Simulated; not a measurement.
Li2FeS2:

```
Fe S Li
1.0
    -1.69477    2.32935    5.51885
     1.69477   -2.32935    5.51885
     1.69477    2.32935   -5.51885
Fe S Li
1 2 2
Direct
  0.00000 0.00000 0.00000
  0.13619 0.63619 0.50000
  0.86381 0.36381 0.50000
  0.30159 0.30159 0.00000
  0.69841 0.69841 0.00000
```

The cell comes from a database or a generator and needn't be the stable form of this composition.

Base run:

- Program: an electronic-structure code
- Functional: PBE
- Potentials or basis: built-in PAW
- Cutoff: 420 eV (not typed: the program's choice for these potentials)
- k mesh: 10 × 10 × 10
- Occupations: fermi-dirac, width 0.05 eV
- Spin: no spin polarisation

Its results: band gap on the k mesh none (metal or under the smearing width); pressure -1.7 GPa; largest force 0.627 eV/Å.

Question: The run is repeated on the same cell with these changes: spin from no spin polarisation to collinear spin, ferromagnetic start. What comes out?

Answer: Band gap on the k mesh none (metal or under the smearing width); pressure 0.9 GPa; net moment 2.02 μB per cell; site moments Fe +1.88; S -0.01; Li +0.00 μB; largest force 0.044 eV/Å.

Caveats: a cell with one magnetic atom can't hold antiferromagnetic order, which such compounds often take (some runs).

Of two timed runs behind this (PBE single point; inputs of 5 atoms), the shorter needed 9.4 s of wall time and the longer 4.4 min, on 2 threads of Arm Neoverse V2. Launch command: `dft run input.yaml --threads 2 --pin off --max-ram 5632MiB --backend cpu --events-out ev --progress --plain --runs-dir out`. The hosts were shared with other jobs. The program was a development build.
